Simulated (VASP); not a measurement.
The system is SnSe.

```
CELL_PARAMETERS angstrom
0.00000 3.01000 3.01000
3.01000 0.00000 3.01000
3.01000 3.01000 0.00000
ATOMIC_POSITIONS crystal
Sn 0.00000 0.00000 0.00000
Se 0.50000 0.50000 0.50000
```

Measurements of this composition are mostly on another form, of space group No. 62.

- Program: VASP 6.6.1
- Task: single point
- Functional: PBEsol
- Potentials or basis: VASP PAW PBE potentials, release 64 (Sn_d, Se)
- Cutoff: 520 eV
- k mesh: 8 × 8 × 8
- Occupations: fermi-dirac, width 0.05 eV
- Spin: no spin polarisation

On this cell: pressure -1.9 GPa; band gap on the k mesh 0.65 eV, direct.

The same run follows on a disturbed copy (atoms moved at random, drawn with an rms of 0.05 Å):

```
CELL_PARAMETERS angstrom
0.00000 3.01000 3.01000
3.01000 0.00000 3.01000
3.01000 3.01000 0.00000
ATOMIC_POSITIONS crystal
Sn 0.98160 0.00231 0.00640
Se 0.49638 0.50511 0.50362
```

Q: What changes?

A: The energy moves by -0.0 meV/atom; pressure -1.9 GPa; band gap on the k mesh 0.64 eV, direct.

Caveats: the PAW data sets were made with another functional, which shifts forces and pressure a little; spin-orbit coupling is left out, which moves the levels of the heavy elements.

A k mesh can miss the band edges.

Time and hardware: of two timed runs behind this (PBEsol single point; inputs of 2 atoms), the shorter took 20 s of wall time and the longer 2.4 min, on one MPI rank of Intel Xeon Platinum 8259CL (Skylake/Cascade Lake). Launch command: `mpirun -np 1 vasp_std > vasp.out`. The hosts were shared, so the times are rough.
